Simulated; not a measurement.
## KLaGeSe4 — field gradients at the nuclei

The cell is a computed structure from the Materials Project (it need not be an observed phase), atoms as given.

Space group P2_1 (No. 4); a = 6.9997, b = 7.1258, c = 9.2011 Å, β = 107.64°.

```csv
site,Wyckoff,site symmetry,x,y,z
K,2a,1,0.7420,0.4917,0.9366
La,2a,1,0.7669,0.5029,0.4459
Ge,2a,1,0.2174,0.4709,0.3172
Se7,2a,1,0.5817,0.9177,0.4254
Se9,2a,1,0.0126,0.7448,0.2836
Se11,2a,1,0.0289,0.7279,0.7305
Se13,2a,1,0.4179,0.4674,0.1532
```

One atom of each set is listed.

Computed with an electronic-structure code: DFT, r2SCAN, plane waves and PAW (field gradients read without the response of the frozen cores, which leaves them typically 4 to 6 % off), scalar-relativistic, 500 eV cutoff, Γ-centred 4×4×3 k-points, Fermi–Dirac smearing 0.02 eV.

V_zz is the principal component of the electric field gradient with the largest magnitude, η = (V_xx − V_yy)/V_zz and C_Q = eQV_zz/h. ν_Q = 3|C_Q|/[2I(2I − 1)].

K-39: I = 3/2, Q = 60.30 mb; La-139: I = 7/2, Q = 206.0 mb; Ge-73: I = 9/2, Q = -196.0 mb. Q values from Pyykkö, Mol. Phys. 116, 1328 (2018).

```json
{"site": "K", "atoms": "2", "first shell": "8 Se at 3.45–3.92 Å", "C_Q (MHz)": "1.13", "η": "0.33", "ν_Q (MHz)": "0.566"}
{"site": "La", "atoms": "2", "first shell": "7 Se at 3.05–3.21 Å", "C_Q (MHz)": "-28.5", "η": "0.53", "ν_Q (MHz)": "2.03"}
{"site": "Ge", "atoms": "2", "first shell": "4 Se at 2.35–2.39 Å", "C_Q (MHz)": "9.91", "η": "0.61", "ν_Q (MHz)": "0.413"}
```

Se has no stable isotope with a ground-state quadrupole moment in the table, so these sites are left out.

The largest force is 0.3 eV/Å, so the atoms aren't at the calculated equilibrium and relaxing them would move these values. Without spin–orbit coupling (the program notes it for La) the gradients can shift by some per cent, and by up to a factor of two, as the program warns.

Run time: the run behind this (14 atoms in its input) took 85 s on one thread of AMD EPYC 9R45 (Zen 5), with a peak memory of 1.9 GiB. Command: `dft run input.yaml --threads 1 --pin off --max-ram 3072MiB --backend cpu --events-out ev --progress --plain --runs-dir out`. The host was shared with other jobs. The program was a development build.
